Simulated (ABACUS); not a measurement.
# PtSeS (P3m1) in ABACUS: single point with PBEsol

Aim: the single point of PtSeS with PBEsol.

Everything below comes from runs of ABACUS 3.10.1. Logs are shortened: lines on timing, memory, paths and dates and some standing lists are left out, and cuts for length are marked.

## (1) The structure

The structure is trigonal, space group P3m1 (No. 156). The conventional cell has a = 3.682 Å, b = 3.682 Å, c = 5.426 Å, α = 90.00°, β = 90.00°, γ = 120.00°. Pt (site symmetry 3m) is surrounded by 3 S at 2.44 Å and 3 Se at 2.51 Å. Around Se (site symmetry 3m) lie 3 Pt at 2.51 Å. S (site symmetry 3m) is surrounded by 3 Pt at 2.44 Å.

The cell comes from a database or a generator and needn't be the stable form of this composition.

## (2) Single point, PBEsol

File run_abacus.py:

```python
"""ABACUS run from a structure file: ASE reads it, the script writes STRU, KPT and INPUT."""
import re
import subprocess
import spglib
from ase import Atoms
from ase.io import read
from ase.units import Bohr

atoms = read("PtSeS.cif")
cell, frac, numbers = spglib.standardize_cell((atoms.cell[:], atoms.get_scaled_positions(), atoms.numbers), to_primitive=True, symprec=1e-4)
atoms = Atoms(numbers=numbers, cell=cell, scaled_positions=frac, pbc=True)  # the primitive cell
atoms = atoms[(-atoms.numbers).argsort(kind="stable")]  # ABACUS lists atoms element by element
pseudo = {'Pt': 'Pt_ONCV_PBE-1.2.upf', 'Se': 'Se_ONCV_PBE-1.2.upf', 'S': 'S_ONCV_PBE-1.2.upf'}
orbital = {}
magmoms = None
kmesh = [6, 6, 4]
params = {
    'suffix': 'PtSeS',
    'calculation': 'scf',
    'basis_type': 'pw',
    'pseudo_dir': './',
    'symmetry': 1,
    'dft_functional': 'pbesol',
    'ecutwfc': 87,
    'pseudo_rcut': 7,
    'nspin': 1,
    'nbands': 25,
    'ks_solver': 'dav',
    'smearing_method': 'fd',
    'smearing_sigma': 0.00367493,
    'scf_thr': 1e-08,
    'scf_nmax': 100,
    'mixing_type': 'broyden',
    'mixing_beta': 0.7,
    'cal_force': 1,
    'cal_stress': 1,
    'out_chg': 1,
    'kpar': 4,
}

symbols = atoms.get_chemical_symbols()
elements = list(dict.fromkeys(symbols))
lines = ["ATOMIC_SPECIES"] + [f"{e} {atoms.get_masses()[symbols.index(e)]:.4f} {pseudo[e]}" for e in elements]
if orbital:
    lines += ["", "NUMERICAL_ORBITAL"] + [orbital[e] for e in elements]
lines += ["", "LATTICE_CONSTANT", f"{1 / Bohr:.10f}", "", "LATTICE_VECTORS"]
lines += [" ".join(f"{x:.10f}" for x in v) for v in atoms.cell]
lines += ["", "ATOMIC_POSITIONS", "Direct"]
for e in elements:
    lines += ["", e, "0.0", str(symbols.count(e))]
    for i, p in enumerate(atoms.get_scaled_positions(wrap=False)):
        if symbols[i] == e:
            mag = "" if magmoms is None else " mag " + " ".join(str(x) for x in (magmoms[i] if isinstance(magmoms[i], list) else [magmoms[i]]))
            lines.append(" ".join(f"{x:.10f}" for x in p) + " 1 1 1" + mag)
open("STRU", "w").write("\n".join(lines) + "\n")
open("KPT", "w").write("K_POINTS\n0\nGamma\n%d %d %d 0 0 0\n" % tuple(kmesh))
open("INPUT", "w").write("INPUT_PARAMETERS\n" + "".join(f"{k:<20s}{v}\n" for k, v in params.items()))

done = subprocess.run(['mpirun', '-np', '4', 'abacus'])
if done.returncode:
    raise SystemExit(done.returncode)
log = open("OUT.PtSeS/running_scf.log").read()
print("final energy (eV):", re.findall(r"FINAL_ETOT_IS (\S+)", log))
```

File PtSeS.cif:

```cif
data_PtSeS
_cell_length_a 3.68248340
_cell_length_b 3.68248340
_cell_length_c 5.42638000
_cell_angle_alpha 90.00000000
_cell_angle_beta 90.00000000
_cell_angle_gamma 120.00000000
_space_group_name_H-M_alt 'P3m1'
_space_group_name_Hall 'P 3 -2"'
_space_group_IT_number 156
loop_
_space_group_symop_operation_xyz
'x,y,z'
'-y,x-y,z'
'-x+y,-x,z'
'-y,-x,z'
'-x+y,y,z'
'x,x-y,z'
loop_
_atom_site_label
_atom_site_type_symbol
_atom_site_symmetry_multiplicity
_atom_site_Wyckoff_symbol
_atom_site_fract_x
_atom_site_fract_y
_atom_site_fract_z
_atom_site_occupancy
Pt1 Pt 1 b 0.3333333333 0.6666666667 0.0080690000 1
Se1 Se 1 a 0.0000000000 0.0000000000 0.7616700000 1
S1 S 1 c 0.6666666667 0.3333333333 0.2302610000 1
```

Potentials or basis: SG15 ONCV 1.2 PBE, plane waves.

On the command line:

```bash
$ OMP_NUM_THREADS=1 python run_abacus.py > log
```

running log:

```text
ABACUS v3.10.1

               Atomic-orbital Based Ab-initio Computation at UStc

 ------------------------------------------------------------------------------------

 READING GENERAL INFORMATION
                           global_out_dir = OUT.PtSeS/
                           global_in_card = INPUT
                               pseudo_dir = ./
                              orbital_dir =
                                    DSIZE = 4
                                    GSIZE = 1

 READING UNITCELL INFORMATION
                                    ntype = 3
                  lattice constant (Bohr) = 1.88973
              lattice constant (Angstrom) = 1

 READING ATOM TYPE 1
                               atom label = Pt
                      L=0, number of zeta = 1
                      L=1, number of zeta = 1
                      L=2, number of zeta = 1
             number of atom for this type = 1

 READING ATOM TYPE 2
                               atom label = Se
                      L=0, number of zeta = 1
                      L=1, number of zeta = 1
                      L=2, number of zeta = 1
             number of atom for this type = 1

 READING ATOM TYPE 3
                               atom label = S
                      L=0, number of zeta = 1
                      L=1, number of zeta = 1
                      L=2, number of zeta = 1
             number of atom for this type = 1

                        TOTAL ATOM NUMBER = 3
DIRECT COORDINATES
    atom                   x                   y                   z     mag                  vx                  vy                  vz
taud_Pt1            0.3333333333        0.6666666667        0.0080690000  0.0000        0.0000000000        0.0000000000        0.0000000000
taud_Se1            0.0000000000        0.0000000000        0.7616700000  0.0000        0.0000000000        0.0000000000        0.0000000000
taud_S1            0.6666666667        0.3333333333        0.2302610000  0.0000        0.0000000000        0.0000000000        0.0000000000

                          Volume (Bohr^3) = 430.05
                             Volume (A^3) = 63.7268

 Lattice vectors: (Cartesian coordinate: in unit of a_0)
             +3.68248                  +0                  +0
             -1.84124            +3.18912                  +0
                   +0                  +0            +5.42638
 Reciprocal vectors: (Cartesian coordinate: in unit of 2 pi/a_0)
            +0.271556           +0.156783                  -0
                   -0           +0.313566                  -0
                   +0                  -0           +0.184285
 The esolver type has been set to : ksdft_pw

                PAO radial cut off (Bohr) = 7

 Read in pseudopotential file is Pt_ONCV_PBE-1.2.upf
                     pseudopotential type = NC
          exchange-correlation functional = PBE
                 nonlocal core correction = 0
                        valence electrons = 18
                                     lmax = 3
                           number of zeta = 0
                     number of projectors = 8
                           L of projector = 0
                           L of projector = 0
                           L of projector = 1
                           L of projector = 1
                           L of projector = 2
                           L of projector = 2
                           L of projector = 3
                           L of projector = 3
 XC functional updated to : pbesol
          exchange-correlation functional = PBESOL
                PAO radial cut off (Bohr) = 7

 Read in pseudopotential file is Se_ONCV_PBE-1.2.upf
                     pseudopotential type = NC
          exchange-correlation functional = PBE
                 nonlocal core correction = 0
                        valence electrons = 6
                                     lmax = 2
                           number of zeta = 0
                     number of projectors = 6
                           L of projector = 0
                           L of projector = 0
                           L of projector = 1
                           L of projector = 1
                           L of projector = 2
                           L of projector = 2
 XC functional updated to : pbesol
          exchange-correlation functional = PBESOL
                PAO radial cut off (Bohr) = 7

 Read in pseudopotential file is S_ONCV_PBE-1.2.upf
                     pseudopotential type = NC
          exchange-correlation functional = PBE
                 nonlocal core correction = 0
                        valence electrons = 6
                                     lmax = 1
                           number of zeta = 0
                     number of projectors = 4
                           L of projector = 0
                           L of projector = 0
                           L of projector = 1
                           L of projector = 1
 XC functional updated to : pbesol
          exchange-correlation functional = PBESOL
[... 82 lines left out ...]
                                       S6 = 0
                              POINT GROUP = C_3v
                                       C2 = 0
                                       C3 = 2
                                       C4 = 0
                                       C6 = 0
                                       S1 = 3
                                       S3 = 0
                                       S4 = 0
                                       S6 = 0
               POINT GROUP IN SPACE GROUP = C_3v

 SETUP K-POINTS
                                    nspin = 1
                   Input type of k points = Monkhorst-Pack(Gamma)
                                   nkstot = 144
                       right hand lattice = 1
(for reciprocal lattice: )
                             BRAVAIS TYPE = 4
                     BRAVAIS LATTICE NAME = 04. Hexagonal cell
                                    ibrav = 4
                       right hand lattice = 1
(for k-lattice: )
                             BRAVAIS TYPE = 4
                     BRAVAIS LATTICE NAME = 04. Hexagonal cell
                                    ibrav = 4
                       right hand lattice = 1
                        ROTATION MATRICES = 24
                               nkstot_ibz = 24
K-POINTS REDUCTION ACCORDING TO SYMMETRY
     IBZ    DIRECT_X    DIRECT_Y    DIRECT_Z  WEIGHT  ibz2bz
       1  0.00000000  0.00000000  0.00000000  0.0069       0
       2 -0.16666667  0.16666667  0.00000000  0.0417       1
       3 -0.33333333  0.33333333  0.00000000  0.0417       2
       4  0.50000000  0.50000000  0.00000000  0.0208       3
       5 -0.16666667  0.33333333  0.00000000  0.0417       7
       6  0.50000000  0.33333333  0.00000000  0.0833       8
[... 16 lines left out ...]
      23  0.50000000  0.33333333  0.50000000  0.0833      80
      24  0.33333333  0.33333333  0.50000000  0.0139      86

                               nkstot now = 24
[... K-POINTS DIRECT COORDINATES: 24 rows ...]

           k-point number in this process = 6
       minimum distributed K point number = 6
[... stars of the k points ...]

[... K-POINTS CARTESIAN COORDINATES: 6 rows ...]

[... K-POINTS DIRECT COORDINATES: 6 rows ...]

 SETUP PLANE WAVES FOR WAVE FUNCTIONS
     energy cutoff for wavefunc (unit:Ry) = 87
              fft grid for wave functions = [ 45, 45, 64 ]
                    number of plane waves = 7773
                         number of sticks = 349

 PARALLEL PW FOR WAVE FUNCTIONS
     PROC   COLUMNS(POT)             PW
        1            349           7773
 --------------- sum -------------------
        1            349           7773

 SETUP NONLOCAL PSEUDOPOTENTIALS IN PLANE WAVE BASIS
 Pt non-local projectors:
 projector 1 L=0
 projector 2 L=0
 projector 3 L=1
 projector 4 L=1
 projector 5 L=2
 projector 6 L=2
 projector 7 L=3
 projector 8 L=3
 Se non-local projectors:
 projector 1 L=0
 projector 2 L=0
 projector 3 L=1
 projector 4 L=1
 projector 5 L=2
 projector 6 L=2
 S non-local projectors:
 projector 1 L=0
 projector 2 L=0
 projector 3 L=1
 projector 4 L=1
      TOTAL NUMBER OF NONLOCAL PROJECTORS = 58

 Init Non-Local PseudoPotential table :
 Init Non-Local-Pseudopotential done.

                                     npwx = 5941

 -------------------------------------------
 SELF-CONSISTENT
 -------------------------------------------
                                 init_chg = atomic

 PW ALGORITHM --------------- ION=   1  ELEC=   1--------------------------------

 Notice: Threshold on eigenvalues was too large.
 hsover_error=0.3 > DRHO=0.0538688
 Origin diag ethr = 0.01
 New diag ethr = 0.000179563

 Density error is 0.0519532841356
                          Error Threshold = 0.000179562503326
----------------------------------------------------------
     Energy           Rydberg                 eV
----------------------------------------------------------
 E_KohnSham     -281.7870675207      -3833.9097409921
 E_Harris       -282.3595012077      -3841.6981008623
 E_Fermi        0.7087872869         9.6435457719
----------------------------------------------------------
[... 75 lines left out ...]
 Density error is 1.54443144677e-09
                          Error Threshold = 1.89381951256e-10
----------------------------------------------------------
     Energy           Rydberg                 eV
----------------------------------------------------------
 E_KohnSham     -281.7972876464      -3834.0487929364
 E_KS(sigma->0) -281.7972780444      -3834.0486622939
 E_Harris       -281.7972444789      -3834.0482056127
 E_band         -26.1333237819       -355.5621111127
 E_one_elec     -176.9311804730      -2407.2722082992
 E_Hartree      95.9927208987        1306.0479707464
 E_xc           -31.4566048161       -427.9890652332
 E_Ewald        -169.4022040520      -2304.8352288654
 E_entropy(-TS) -0.0000192041        -0.0002612850
 E_descf        0.0000000000         0.0000000000
 E_exx          0.0000000000         0.0000000000
 E_Fermi        0.7086083754         9.6411115566
----------------------------------------------------------

 charge density convergence is achieved
 final etot is -3834.0487929 eV
 EFERMI = 9.6411115566 eV

 STATE ENERGY(eV) AND OCCUPATIONS    NSPIN == 1
 1/6 kpoint (Cartesian) = 0.0000 0.0000 0.0000 (5941 pws)
       1       -89.9124      0.0138889
       2       -43.9579      0.0138889
       3       -43.9579      0.0138889
       4       -43.8801      0.0138889
       5       -5.40689      0.0138889
       6       -2.99786      0.0138889
[... 152 lines left out ...]
      24        20.8281        0.00000
      25        23.0328        0.00000

------------------------------------------------------------------------------------------
 TOTAL-FORCE (eV/Angstrom)
------------------------------------------------------------------------------------------
                       Pt1         0.0000000000         0.0000000000        -0.0153911652
                       Se1         0.0000000000         0.0000000000         0.3909368918
                        S1         0.0000000000         0.0000000000        -0.3755457266
------------------------------------------------------------------------------------------

----------------------------------------------------------------
 TOTAL-STRESS (KBAR)
----------------------------------------------------------------
       -43.3287062142        -0.0000000000        -0.0000000000
         0.0000000000       -43.3287062146        -0.0000000000
         0.0000000000         0.0000000000       -37.3703383682
----------------------------------------------------------------
 TOTAL-PRESSURE: -41.342584 KBAR

 --------------------------------------------
 !FINAL_ETOT_IS -3834.0487929363530384 eV
 --------------------------------------------
```

It took 15 s on 4 MPI ranks of Intel Xeon 6975P-C (Granite Rapids), shared host; peak memory 0.56 GiB.

What came out:

```yaml
Free_energy: -3834.0488 eV
Pressure: -4.1 GPa
Largest_force: 0.391 eV/Å
Band_gap_on_the_k_mesh: 0.42 eV, indirect (least direct gap 1.18 eV)
```

Forces in eV/Å, atoms in the order of the input:
```
Pt   0.000  0.000 -0.015
Se   0.000  0.000  0.391
S    0.000  0.000 -0.376
```

Levels at points of the mesh, in eV from the valence-band top:
```tsv
k point	band 12	band 13	band 14	band 15	band 16	band 17	band 18	band 19
(0.00, 0.00, 0.00)	-2.08	-0.86	-0.86	0.00	2.02	2.02	4.21	4.55
(0.50, 0.50, 0.00)	-3.02	-2.82	-2.81	-2.47	1.27	2.32	4.78	5.94
(0.00, 0.00, 0.50)	-2.44	-1.38	-1.05	-1.05	2.42	2.42	5.06	6.15
(0.50, 0.50, 0.50)	-2.98	-2.67	-2.54	-1.41	1.64	1.84	4.39	5.15
```

Caveat: the potentials were made for another functional, which shifts forces and pressure; spin-orbit coupling is left out, which moves the levels of the heavy elements; this functional lacks dispersion, which binds the layers, so the pressure and a relaxed spacing across them are unreliable. A k mesh can miss the band edges.
